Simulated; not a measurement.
All cells below were computed with r2SCAN (plane-wave PAW, no spin polarisation, atoms fixed as given).

Problem. Rank them by pressure, from most stretched to most compressed.
A.
Lu6TaSb2 (500 eV, 4×4×6 mesh on the cell that ran, as a rule the primitive one, cold 0.0208 eV)
Space group P-62m (No. 189). a = 8.074 Å, b = 8.074 Å, c = 4.159 Å, α = 90.00°, β = 90.00°, γ = 120.00°
| atom | site | symmetry | x | y | z |
| --- | --- | --- | --- | --- | --- |
| Lu | 3g | m2m | 0.6080 | 0.0000 | 0.5000 |
| Sb | 2c | -6.. | 0.3333 | 0.6667 | 0.0000 |
| Lu | 3f | m2m | 0.2360 | 0.0000 | 0.0000 |
| Ta | 1b | -62m | 0.0000 | 0.0000 | 0.5000 |
B.
LaInHg (500 eV, 6×6×3 mesh on the cell that ran, as a rule the primitive one, gaussian 0.0344 eV)
Space group P6_3mc (No. 186). a = 4.818 Å, b = 4.818 Å, c = 8.812 Å, α = 90.00°, β = 90.00°, γ = 120.00°
```json
{"atom": "La", "site": "2a", "symmetry": "3m.", "x": "0.0000", "y": "0.0000", "z": "0.0096"}
{"atom": "Hg", "site": "2b", "symmetry": "3m.", "x": "0.3333", "y": "0.6667", "z": "0.2500"}
{"atom": "In", "site": "2b", "symmetry": "3m.", "x": "0.3333", "y": "0.6667", "z": "0.7773"}
```
C.
Rb2IrF6 (500 eV, 7×7×7 mesh on the cell that ran, as a rule the primitive one, fermi-dirac 0.0162 eV)
```cif
data_structure
_symmetry_space_group_name_H-M 'P-3m1'
_symmetry_Int_Tables_number 164
_cell_length_a 5.9194
_cell_length_b 5.9194
_cell_length_c 4.7518
_cell_angle_alpha 90.000
_cell_angle_beta 90.000
_cell_angle_gamma 120.000
_cell_volume 144.19
loop_
_atom_site_label
_atom_site_type_symbol
_atom_site_symmetry_multiplicity
_atom_site_Wyckoff_symbol
_atom_site_fract_x
_atom_site_fract_y
_atom_site_fract_z
_atom_site_occupancy
Ir1 Ir 1 b 0.00000 0.00000 0.50000 1
Rb1 Rb 2 d 0.33333 0.66667 0.20338 1
F1 F 6 i 0.31300 0.15650 0.27980 1
```

Solution. B (-1.4 GPa), A (1.2 GPa), C (3.6 GPa).

Origins: Rb2IrF6, a database entry at a rescaled volume; Lu6TaSb2, a known structure type with other elements, at an estimated volume; LaInHg, a known structure type with other elements, at an estimated volume. Caveats for one or more cells: many states at the Fermi level without spin polarisation, so a magnetic state may lie lower.

Timing: 3 timed runs behind this (inputs of 6 to 9 atoms) took 2.1 to 7.2 min of wall time each, on one thread (processor not recorded). The program was a development build.
